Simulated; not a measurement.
The system is ZrSiS.

```
Zr S Si
1.0
     3.54400    0.00000    0.00000
     0.00000    3.54400    0.00000
     0.00000    0.00000    8.05500
Zr S Si
2 2 2
Direct
  0.50000 0.00000 0.72750
  0.00000 0.50000 0.27250
  0.50000 0.00000 0.37800
  0.00000 0.50000 0.62200
  0.50000 0.50000 0.00000
  0.00000 0.00000 0.00000
```

```yaml
Program: an electronic-structure code
Task: relaxation of cell and atoms
Functional: PBE
Dispersion: D3(BJ)
Potentials_or_basis: built-in PAW
Cutoff: "420 eV (not typed: the program's choice for these potentials)"
k_mesh: 8 × 8 × 4
Occupations: fermi-dirac, width 0.05 eV
Spin: no spin polarisation
```

At the start: volume 16.86 Å³/atom.

Problem. How do energy, volume and symmetry change on relaxing?

Solution. It ends after 6 steps and the volume is 16.55 Å³/atom (-1.9 %); space group P4/nmm (No. 129, to 0.05 Å).

Step by step:
```
step  energy change (eV)  largest force (eV/Å)  volume (Å³)
   1              0.0000                0.3311       101.17
   2             -0.0239                0.0683        99.45
   3             -0.0245                0.0124        99.28
   4             -0.0245                0.0097        99.33
   5             -0.0245                0.0006        99.29
   6             -0.0242                0.0007        99.29
```

Final structure:
```yaml
crystal:
  lattice:
    - [3.51414, 0.00000, 0.00000]
    - [0.00000, 3.51414, 0.00000]
    - [0.00000, 0.00000, 8.04028]
  atoms:
    - { symbol: Zr, position: [0.50000, 0.00000, 0.73003] }
    - { symbol: Zr, position: [0.00000, 0.50000, 0.26997] }
    - { symbol: S, position: [0.50000, 0.00000, 0.37929] }
    - { symbol: S, position: [0.00000, 0.50000, 0.62071] }
    - { symbol: Si, position: [0.50000, 0.50000, 0.00000] }
    - { symbol: Si, position: [0.00000, 0.00000, 0.00000] }
```

Caveat: the plane-wave basis is chosen anew once the cell has moved, so the energies of steps on either side of that aren't comparable; pairwise dispersion overbinds metals, which lowers pressure and volume.

The PBE+D3(BJ) cell relaxation behind this (6 atoms in its input) took 18 s of wall time on 2 threads of Intel Xeon 6975P-C (Granite Rapids), with a peak memory of 0.52 GiB. Launch command: `dft run input.yaml --threads 2 --pin off --max-ram 5632MiB --backend cpu --events-out ev --progress --plain --runs-dir out`. The host was shared, and the program was a development build.
